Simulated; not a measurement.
**AgPd: equation of state with PBE**

AgPd:

```
Ag Pd
1.0
     1.41194    0.81519    4.63436
    -1.41194    0.81519    4.63436
     0.00000   -1.63037    4.63436
Ag Pd
1 1
Direct
  0.00000 0.00000 0.00000
  0.50000 0.50000 0.50000
```

The cell comes from a database or a generator and needn't be the stable form of this composition.

```
Program             : unnamed code
Task                : equation of state
Functional          : PBE
Potentials or basis : all-electron LAPW, scalar-relativistic
Basis error allowed : 0.0005 eV/atom
k mesh              : 11 × 11 × 11
Occupations         : fermi-dirac, width 0.05 eV
Spin                : no spin polarisation
```

| Item | Value |
| --- | --- |
| Equilibrium volume | 16.40 Å³/atom |
| Bulk modulus at fixed shape and positions | 128 GPa |
| Pressure derivative of the bulk modulus | 5.6 |

Energy against volume, from the lowest point:
```csv
volume (Å³/atom),energy (meV/atom)
15.042,54.11
15.362,30.12
15.682,13.70
16.002,3.92
16.322,0.00
16.642,1.22
16.963,6.96
```

All runs of the series together: 11 min on 1 thread of Arm Neoverse N1, with other jobs on the host.

Caveat: the cell was scaled at fixed shape and fractional positions, which overstates the stiffness of a crystal with free parameters, most of all of layers and chains.
